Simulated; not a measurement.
The cell is COD entry 1522707, as deposited and not checked against the literature; nothing was relaxed.

An input for TiGa3: DFT, PBE, all-electron LAPW, scalar-relativistic.

```yaml
crystal:
  lattice:
    - [-1.8945, 1.8945, 4.367]
    - [1.8945, -1.8945, 4.367]
    - [1.8945, 1.8945, -4.367]
  atoms:
    - { symbol: Ti, position: [0.0, 0.0, 0.0] }
    - { symbol: Ga, position: [0.5, 0.5, 0.0] }
    - { symbol: Ga, position: [0.75, 0.25, 0.5] }
    - { symbol: Ga, position: [0.25, 0.75, 0.5] }
kpoints:
  mp_grid: { grid: [14, 14, 14] }
  band_path:
    path:
      - [0.0, 0.0, 0.0]
      - [0.0, 0.0, 0.5]
      - [0.25, 0.25, 0.25]
      - [0.0, 0.5, 0.0]
      - [0.0, 0.0, 0.0]
      - [0.5, 0.5, -0.5]
      - [0.2970503484, 0.7029496516, -0.2970503484]
      - [-0.2970503484, 0.2970503484, 0.2970503484]
      - [0.0, 0.0, 0.0]
    npoints: 8
scf:
  occupations: { method: fermi_dirac, width: 0.05 }
hamiltonian:
  xc: pbe
  pseudopotentials: { kind: all_electron, lapw: { basis_error: 0.0005 } }
output:
  forces: true
  stress: true
  eigenvalues: true
  populations: true
  dos: { projected: true, de: 0.2, e_range: [-14, 8] }
```

Set-up and iterations as logged by the program (the results part is left out, to be predicted):

```
Ti: projections on atomic orbitals take those of the free atom 1s2 2s2 2p6 3s2 3p6 3d2 4s2, of charge +0.00 (hamiltonian.pseudopotentials.projection_atoms)
Ga: projections on atomic orbitals take those of the free atom 1s2 2s2 2p6 3s2 3p6 3d10 4s2 4p1, of charge +0.00 (hamiltonian.pseudopotentials.projection_atoms)
LAPW: plane waves up to 8.555 Å⁻¹, error target 5.0e-4 eV per atom; small_component_spin mean_spin; Ti in spheres of 1.340 Å, 12 of its electrons in bands, Dirac shells []; Ga in spheres of 1.340 Å, 21 of its electrons in bands, Dirac shells []
Engine: dft
Pseudopotentials: kind: all_electron
Pseudopotential: Ti, LAPW, valence charge 12, Koelling and Harmon's equation, gaussian nucleus
Pseudopotential: Ga, LAPW, valence charge 21, Koelling and Harmon's equation, gaussian nucleus
Functional definition: PBE
  parameter kappa = 0.804
  parameter beta = 0.06672455060314922
  exchange = pbe_x(kappa = kappa, mu = beta*pi^2/3)
  correlation = pbe_c(beta = beta)
Crystal: 4 atoms, lattice volume = 62.695 Å³
Basis set: ecut = 278.86915985001247 eV, 631 PW (Γ), FFT grids on a1+a3, a2+a3, a3, exchange–correlation at level 2
Bands: 45, of which v1, the nominal top of the filled ones, is band 38 counted from 1 (37 counted from 0)
Symmetry: 16 space group operations
Space group: I4/mmm (ITA 139), of the structure as read, at distance tolerance 4.0e-5 Å
k-points: 244 of 2744
Non-local potential: Ti, projectors of the file, none
Non-local potential: Ga, projectors of the file, none
Initial density: superposition of atomic densities (chi_scale 0.1, normalization cell, long waves kept (reshape's long-wave potential 0.00 eV rms))
Initial wavefunctions: plane waves of lowest kinetic energy (no species holds an atomic orbital)
Functional: x = pbe(κ = 0.804, μ = 0.2195149727645171), c = pbe(β = 0.06672455060314922)
iter 1 solved again at ethr=6.99e-4 eV; its pass at ethr=1.00e-1 eV (dr2=5.25e-1 eV) is discarded
SCF iter   1: F=—  HF=-181934.779257 eV  |F-HF|=—  |Δ(HF+E_count)|=         —  Δρ=2.11e-2  dr2=5.25e-1  ethr=6.99e-4  ⟨swp⟩=2.1  Hψ=70156  notcnv=0
SCF iter   2: F=—  HF=-181934.460601 eV  |F-HF|=—  |Δ(HF+E_count)|=   3.19e-1  Δρ=1.14e-2  dr2=8.54e-2  ethr=6.99e-4  ⟨swp⟩=2.0  Hψ=33677  notcnv=0  defer=1
SCF iter   3: F=—  HF=-181934.399518 eV  |F-HF|=—  |Δ(HF+E_count)|=   6.11e-2  Δρ=1.05e-2  dr2=1.72e-1  ethr=1.14e-4  ⟨swp⟩=2.1  Hψ=33639  notcnv=0
SCF iter   4: F=—  HF=-181934.370956 eV  |F-HF|=—  |Δ(HF+E_count)|=   2.86e-2  Δρ=5.71e-3  dr2=2.31e-2  ethr=1.14e-4  ⟨swp⟩=2.0  Hψ=33674  notcnv=0
SCF iter   5: F=—  HF=-181934.356737 eV  |F-HF|=—  |Δ(HF+E_count)|=         —  Δρ=3.33e-3  dr2=1.11e-2  ethr=3.08e-5  ⟨swp⟩=2.0  Hψ=31905  notcnv=0
the basis was enlarged: its passes take 261.4 KiB over the memory plan, 1 of 1 planned eigensolver slots
iter 6 solved again at ethr=1.39e-6 eV; its pass at ethr=1.48e-5 eV (dr2=1.04e-3 eV) is discarded
SCF iter   6: F=—  HF=-181934.354910 eV  |F-HF|=—  |Δ(HF+E_count)|=   1.83e-3  Δρ=7.74e-4  dr2=1.04e-3  ethr=1.39e-6  ⟨swp⟩=2.0  Hψ=54306  notcnv=0
SCF iter   7: F=—  HF=-181934.354699 eV  |F-HF|=—  |Δ(HF+E_count)|=   2.11e-4  Δρ=1.68e-4  dr2=2.23e-5  ethr=1.39e-6  ⟨swp⟩=2.0  Hψ=31906  notcnv=0
SCF iter   8: F=—  HF=-181934.354699 eV  |F-HF|=—  |Δ(HF+E_count)|=   7.33e-7  Δρ=7.18e-5  dr2=3.75e-6  ethr=2.97e-8  ⟨swp⟩=2.0  Hψ=31906  notcnv=0
SCF iter   9: F=—  HF=-181934.354694 eV  |F-HF|=—  |Δ(HF+E_count)|=   5.23e-6  Δρ=4.16e-5  dr2=1.50e-6  ethr=5.00e-9  ⟨swp⟩=2.0  Hψ=31905  notcnv=0
SCF iter  10: F=—  HF=-181934.354694 eV  |F-HF|=—  |Δ(HF+E_count)|=   6.85e-8  Δρ=1.06e-5  dr2=1.05e-7  ethr=2.00e-9  ⟨swp⟩=2.0  Hψ=31905  notcnv=0
SCF iter  11: F=-181934.354694 eV  HF=-181934.354694 eV  |F-HF|=2.22e-8  |Δ(HF+E_count)|=   1.45e-8  Δρ=3.26e-6  dr2=1.10e-8  ethr=1.41e-10  ⟨swp⟩=2.0  Hψ=31905  notcnv=0
```

Spin polarisation is left out, and whether a magnetic state lies lower isn't shown here.

(1) What pressure will this run report?

(2) Is there a band gap?

## Answers

(1) 1.70 GPa (positive in compression).

(2) none: with an odd electron count and no spin polarisation the bands can't all be full, a metal in this set-up (spin order or a larger cell could open a gap).

The run behind this (4 atoms in its input) took 3.5 min of wall time on one thread (processor not recorded). The program was a development build.
